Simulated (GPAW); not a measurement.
# Hf (P6_3/mmc) in GPAW: further runs

One crystal, Hf, is run at these levels: PBEsol+D4, RPBE+D3(BJ); tasks: relaxation of cell and atoms.

Program: GPAW 26.7.0. These are calculated values, not measurements. Logs are shortened: lines on timing, memory, paths and dates and some standing lists are left out, and cuts for length are marked. The log counts tension as positive stress, the text compression.

**1. The crystal as given**

Symmetry: P6_3/mmc, No. 194, hexagonal system. Conventional cell: a = 3.197 Å, b = 3.197 Å, c = 5.058 Å, α = 90.00°, β = 90.00°, γ = 120.00°. Hf (site symmetry -6m2) has 12 Hf at 3.13 to 3.20 Å as nearest neighbours.

**2. Relaxation of cell and atoms, PBEsol+D4**

Contents of run.py:

```python
from ase import Atoms
from ase.calculators.mixing import SumCalculator
from ase.filters import FrechetCellFilter
from ase.io import write
from ase.optimize import FIRE
from dftd4.ase import DFTD4
from gpaw import GPAW, PW, setup_paths

setup_paths.insert(0, '.')

atoms = Atoms(['Hf', 'Hf'],
              cell=[[3.1967, 0.0, 0.0],
                    [-1.59835, 2.7684234083, 0.0],
                    [0.0, 0.0, 5.0578]],
              scaled_positions=[[0.6666666667, 0.3333333333, 0.75],
                                [0.3333333333, 0.6666666667, 0.25]],
              pbc=True)

calc = GPAW(mode=PW(600),
            xc='PBEsol',
            kpts={'size': (10, 10, 5), 'gamma': True},
            occupations={'name': 'fermi-dirac', 'width': 0.05},
            nbands=24,
            convergence={'density': 1e-05, 'forces': 0.0001},
            maxiter=150,
            txt='gpaw.txt')
atoms.calc = SumCalculator([calc, DFTD4(method='pbesol')])
opt = FIRE(FrechetCellFilter(atoms), trajectory='relax.traj', logfile='-')
done = opt.run(fmax=0.05, steps=40)
calc.write('gs.gpw')
write('result.traj', atoms)
print('Converged:', done)
print('Cell:', atoms.cell.cellpar().round(4))
print('Volume:', round(atoms.get_volume(), 4))
print(atoms.get_scaled_positions().round(5))
```

Potentials or basis: PAW data sets generated in the run's folder for this functional, pw.

On the command line:

```
gpaw-setup -f PBEsol Hf
OMP_NUM_THREADS=1 python run.py
```

gpaw.txt:

```text
__  _  _
 | _ |_)|_||  |
 |__||  | ||/\| - 26.7.0

Input parameters:
  mode=PW(ecut=600.0),
  convergence={'density': 1e-05, 'forces': 0.0001},
  kpts=MonkhorstPack(size=(10, 10, 5), gamma=True),
  maxiter=150,
  nbands=24,
  occupations=Occupations(name='fermi-dirac', width=0.05),
  xc=XC(name='PBEsol')

Diagonalizing LCAO Hamiltonian
Converting LCAO to pw mode

           Hf

        Hf

Atoms  # Å, Bohr magnetons
|   | symbol |         x |        y |        z |    initial magnetic moments |
|---|--------|-----------|----------|----------|-----------------------------|
| 0 |     Hf |  1.598350 | 0.922808 | 3.793350 | ( 0.0000,  0.0000,  0.0000) |
| 1 |     Hf | -0.000000 | 1.845616 | 1.264450 | ( 0.0000,  0.0000,  0.0000) |

Unit cell  # Å
| periodic |         x |        y |        z |  lengths |     angles |
|----------|-----------|----------|----------|----------|------------|
|      yes |  3.196700 | 0.000000 | 0.000000 | 3.196700 |  90.000000 |
|      yes | -1.598350 | 2.768423 | 0.000000 | 3.196700 |  90.000000 |
|      yes |  0.000000 | 0.000000 | 5.057800 | 5.057800 | 120.000000 |

Number of symmetries: 12
Symmetry operations  # r_c * U_cc + t_c -> r_c
|    | kind |            matrix            |
|----|------|------------------------------|
|  0 |  σ   |  1, 1, 0,  0,-1, 0,  0, 0, 1 |
|  1 |  S6  |  1, 1, 0, -1, 0, 0,  0, 0,-1 |
|  2 |  E   |  1, 0, 0,  0, 1, 0,  0, 0, 1 |
|  3 |  C2  |  1, 0, 0, -1,-1, 0,  0, 0,-1 |
|  4 |  C2  |  0, 1, 0,  1, 0, 0,  0, 0,-1 |
|  5 |  C3  |  0, 1, 0, -1,-1, 0,  0, 0, 1 |
|  6 |  S6  |  0,-1, 0,  1, 1, 0,  0, 0,-1 |
|  7 |  σ   |  0,-1, 0, -1, 0, 0,  0, 0, 1 |
|  8 |  σ   | -1, 0, 0,  1, 1, 0,  0, 0, 1 |
|  9 |  i   | -1, 0, 0,  0,-1, 0,  0, 0,-1 |
| 10 |  C3  | -1,-1, 0,  1, 0, 0,  0, 0, 1 |
| 11 |  C2  | -1,-1, 0,  0, 1, 0,  0, 0,-1 |
[... 147 lines left out ...]
|          2 |       -21.263 |     2.000 |
|          3 |       -20.520 |     2.000 |
|          4 |       -20.520 |     2.000 |
|          5 |       -20.398 |     2.000 |
|          6 |       -20.392 |     2.000 |
|          7 |       -20.392 |     2.000 |
[... 8 lines left out ...]
|         16 |        12.420 |     0.000 |
|         17 |        12.420 |     0.000 |
|        ... |               |           |
|         23 |        27.434 |     0.000 |

No gap
No difference between direct/indirect transitions

Stress tensor  # eV/Ang^3
|        x |         y |         z |
|----------|-----------|-----------|
| 0.020970 | -0.000000 |  0.000000 |
| 0.000000 |  0.020970 | -0.000000 |
| 0.000000 | -0.000000 |  0.024240 |

Forces  # eV/Ang
|        x |        y |        z |
|----------|----------|----------|
| -0.00000 |  0.00000 | -0.00000 |  # Hf   0
|  0.00000 | -0.00000 |  0.00000 |  # Hf   1

Interpolating wave functions to new cell

           Hf

        Hf

Atoms  # Å, Bohr magnetons
|   | symbol |         x |        y |        z |    initial magnetic moments |
|---|--------|-----------|----------|----------|-----------------------------|
| 0 |     Hf |  1.593661 | 0.920101 | 3.780844 | ( 0.0000,  0.0000,  0.0000) |
| 1 |     Hf | -0.000000 | 1.840201 | 1.260281 | ( 0.0000,  0.0000,  0.0000) |
[... 169 lines left out ...]
|          2 |       -21.147 |     2.000 |
|          3 |       -20.382 |     2.000 |
|          4 |       -20.382 |     2.000 |
|          5 |       -20.255 |     2.000 |
|          6 |       -20.250 |     2.000 |
|          7 |       -20.250 |     2.000 |
[... 8 lines left out ...]
|         16 |        12.546 |     0.000 |
|         17 |        12.546 |     0.000 |
|        ... |               |           |
|         23 |        27.180 |     0.000 |

No gap
No difference between direct/indirect transitions

Stress tensor  # eV/Ang^3
|         x |         y |        z |
|-----------|-----------|----------|
|  0.015203 | -0.000000 | 0.000000 |
| -0.000000 |  0.015203 | 0.000000 |
|  0.000000 |  0.000000 | 0.017845 |

Forces  # eV/Ang
|        x |        y |        z |
|----------|----------|----------|
|  0.00000 |  0.00000 |  0.00002 |  # Hf   0
| -0.00000 | -0.00000 | -0.00002 |  # Hf   1

Interpolating wave functions to new cell

           Hf

        Hf

Atoms  # Å, Bohr magnetons
|   | symbol |         x |        y |        z |    initial magnetic moments |
|---|--------|-----------|----------|----------|-----------------------------|
| 0 |     Hf |  1.585365 | 0.915311 | 3.758692 | ( 0.0000,  0.0000,  0.0000) |
| 1 |     Hf | -0.000000 | 1.830622 | 1.252897 | ( 0.0000,  0.0000,  0.0000) |
[... 560 lines left out ...]
convergence criteria:
- Maximum integral of absolute [dens]ity change: 1e-05 electrons / valence electron
- Maximum change in the atomic [forces] across last 2 cycles: 0.0001 eV/Ang OR
Maximum error relative to the maximum force is below inf
- Maximum [total energy] change in last 3 cyles: 0.0005 eV / valence electron
- Maximum integral of absolute [eigenst]ate change: 4e-08 eV^2 / valence electron
maximum number of iterations: 150

SCF iterations
|iter     | |      energy | eigst |  dens |force |
|---------|-|-------------|-------|-------|------|
|iter:   1| |  -16.158165 | -4.95 |       |      |
|iter:   2| |  -16.158164 | -7.58c| -3.87 |      |
|iter:   3| |  -16.158162c| -6.61 | -3.91 |      |
|iter:   4| |  -16.158162c| -8.14c| -4.78 |      |
|iter:   5| |  -16.158162c| -8.06c| -5.10c|      |
|iter:   6| |  -16.158162c| -9.50c| -6.36c|-4.93c|

Converged in 6 steps
Energy contributions relative to reference atoms: (reference = -819524.750635)

Energy contributions:
  Kinetic:          16.260303
  Coulomb:         -14.708781
  Zero:             -0.997919
  External:          0.000000
  Xc:              -16.707160
  Entropy:          -0.009208
  Spinorbit:         0.000000
  ----------------------------
  Free energy:     -16.162766
  Extrapolated:    -16.158162
[... 673 lines left out ...]
Stress tensor  # eV/Ang^3
|         x |         y |         z |
|-----------|-----------|-----------|
| -0.007432 |  0.000000 |  0.000000 |
|  0.000000 | -0.007432 |  0.000000 |
|  0.000000 |  0.000000 | -0.007312 |

Forces  # eV/Ang
|        x |        y |        z |
|----------|----------|----------|
| -0.00000 |  0.00000 |  0.00000 |  # Hf   0
|  0.00000 | -0.00000 | -0.00000 |  # Hf   1

# Writing to gs.gpw (mode='')
```

Wall time 3.7 min (1 thread of Arm Neoverse V1, shared host); peak memory 0.35 GiB.

What came out:

```
Free energy                            : -16.4185 eV
Relaxed volume                         : 21.45 Å³/atom
Relaxed cell                           : a = 3.154 Å, b = 3.154 Å, c = 4.980 Å, α = 90.00°, β = 90.00°, γ = 120.00°
Space group after relaxing (to 0.05 Å) : P6_3/mmc (No. 194)
Energy gained by relaxing              : 12.9 meV/atom
Ionic steps                            : 8
Pressure after relaxing                : 0.3 GPa
Band gap on the k mesh                 : none (metal or under the smearing width)
Dispersion energy per atom             : -0.127 eV
```

Step by step:
```csv
step,energy change (eV),largest force (eV/Å),pressure (GPa),volume (Å³)
1,0.0000,0.0000,-4.38,44.76
2,-0.0102,0.0000,-3.44,44.35
3,-0.0221,0.0000,-1.68,43.63
4,-0.0256,0.0000,0.58,42.78
5,-0.0256,0.0000,0.54,42.79
6,-0.0257,0.0000,0.48,42.82
7,-0.0257,0.0000,0.38,42.85
8,-0.0258,0.0000,0.27,42.89
```

Final structure:
```
Hf
1.0
     3.15357    0.00000    0.00000
    -1.57679    2.73107    0.00000
     0.00000    0.00000    4.98031
Hf
2
Direct
  0.66667 0.33333 0.75000
  0.33333 0.66667 0.25000
```

Caveat: the real-space grid changes only in steps as the cell moves; pairwise dispersion overbinds metals, which lowers pressure and volume.

**3. Relaxation of cell and atoms, RPBE+D3(BJ)**

Edit run.py of step 2 so:

```diff
@@ -4,7 +4,5 @@
 from ase.io import write
-from ase.optimize import FIRE
-from dftd4.ase import DFTD4
-from gpaw import GPAW, PW, setup_paths
-
-setup_paths.insert(0, '.')
+from ase.optimize import BFGS
+from dftd3.ase import DFTD3
+from gpaw import GPAW, PW
 
@@ -19,3 +17,3 @@
 calc = GPAW(mode=PW(600),
-            xc='PBEsol',
+            xc='RPBE',
             kpts={'size': (10, 10, 5), 'gamma': True},
@@ -26,5 +24,5 @@
             txt='gpaw.txt')
-atoms.calc = SumCalculator([calc, DFTD4(method='pbesol')])
-opt = FIRE(FrechetCellFilter(atoms), trajectory='relax.traj', logfile='-')
-done = opt.run(fmax=0.05, steps=40)
+atoms.calc = SumCalculator([calc, DFTD3(method='rpbe', damping='d3bj')])
+opt = BFGS(FrechetCellFilter(atoms), trajectory='relax.traj', logfile='-')
+done = opt.run(fmax=0.02, steps=40)
 calc.write('gs.gpw')
```

Potentials or basis: the program's PAW data sets (release 1.2.1) made for this functional, pw.

On the command line:

```
OMP_NUM_THREADS=1 python run.py
```

It took 2.9 min on 1 thread of Arm Neoverse V1, shared host; peak memory 0.29 GiB.

The run converged. Its results:

* Free energy: -21.8780 eV
* Relaxed volume: 18.25 Å³/atom
* Relaxed cell: a = 2.977 Å, b = 2.977 Å, c = 4.756 Å, α = 90.00°, β = 90.00°, γ = 120.00°
* Space group after relaxing (to 0.05 Å): P6_3/mmc (No. 194)
* Energy gained by relaxing: 352.9 meV/atom
* Ionic steps: 6
* Pressure after relaxing: 0.1 GPa
* Band gap on the k mesh: none (metal or under the smearing width)
* Dispersion energy per atom: -4.297 eV

Stress tensor (GPa, compression positive):
```
0.05 0.00 0.00
0.00 0.05 0.00
0.00 0.00 0.15
```

Step by step:
```tsv
step	energy change (eV)	largest force (eV/Å)	pressure (GPa)	volume (Å³)
1	0.0000	0.0000	-23.75	44.76
2	-0.3986	0.0000	-17.31	41.69
3	-0.6985	0.0000	3.03	35.87
4	-0.7053	0.0000	-0.19	36.57
5	-0.7055	0.0000	-0.05	36.54
6	-0.7059	0.0000	0.08	36.50
```

Final structure:
```
Hf
1.0
     2.97684    0.00000    0.00000
    -1.48842    2.57802    0.00000
     0.00000    0.00000    4.75566
Hf
2
Direct
  0.66667 0.33333 0.75000
  0.33333 0.66667 0.25000
```

Levels at points of the mesh, in eV from the Fermi level:
| k point | band 9 | band 10 | band 11 | band 12 | band 13 | band 14 | band 15 | band 16 |
| --- | --- | --- | --- | --- | --- | --- | --- | --- |
| (0.00, 0.00, 0.00) | -7.97 | -4.38 | 1.23 | 1.23 | 1.42 | 1.46 | 2.27 | 2.27 |
| (0.50, 0.50, 0.00) | -3.67 | -3.59 | -2.97 | -0.30 | 0.80 | 1.11 | 2.06 | 7.42 |

Caveat: the real-space grid changes only in steps as the cell moves; the volume moved by over 15 % at a fixed basis, so the end points are rough; the volume moved by -18 % from the deposited cell, more than functionals usually miss; pairwise dispersion overbinds metals, which lowers pressure and volume. Spin-orbit coupling is left out, which matters for the levels of Hf.
